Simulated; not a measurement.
The system is YbNi2.

```xyz
6
Lattice="0.0000 3.5495 3.5495 3.5495 0.0000 3.5495 3.5495 3.5495 0.0000" Properties=species:S:1:pos:R:3 pbc="T T T"
Yb    5.3243    5.3243    5.3243
Yb    3.5495    3.5495    3.5495
Ni    2.6621    0.8874    2.6621
Ni    2.6621    2.6621    0.8874
Ni    0.8874    2.6621    2.6621
Ni    0.8874    0.8874    0.8874
```

Base run:

- Program: an electronic-structure code
- Functional: PBE
- Potentials or basis: built-in PAW
- Cutoff: 420 eV (not typed: the program's choice for these potentials)
- k mesh: 6 × 6 × 6
- Occupations: fermi-dirac, width 0.05 eV
- Spin: collinear spin, ferromagnetic start
- Starting moments: [0.5, 0.5, 0.5, 0.5, 0.5, 0.5] μB
- Fixed moment: 3 μB

Its results: pressure 3.3 GPa; site moments Yb +0.41; Ni +0.50 μB.

**Question.** The run is repeated on the same cell with these changes: fixed moment from 3 μB to 1.5 μB; moments at the start from [0.5, 0.5, 0.5, 0.5, 0.5, 0.5] to [0.25, 0.25, 0.25, 0.25, 0.25, 0.25]. What comes out?

**Answer.** Pressure 2.2 GPa; site moments Yb +0.24; Ni +0.27 μB.

Caveats: the total moment is fixed, so each spin has its own Fermi level; the thresholds are loose for stress.

Cost: of two timed runs behind this (PBE single point; inputs of 6 atoms), the shorter took 18 s of wall time and the longer 23 s, on 2 threads of Arm Neoverse V1. The hosts were shared, so the times are rough. The program was a development build.
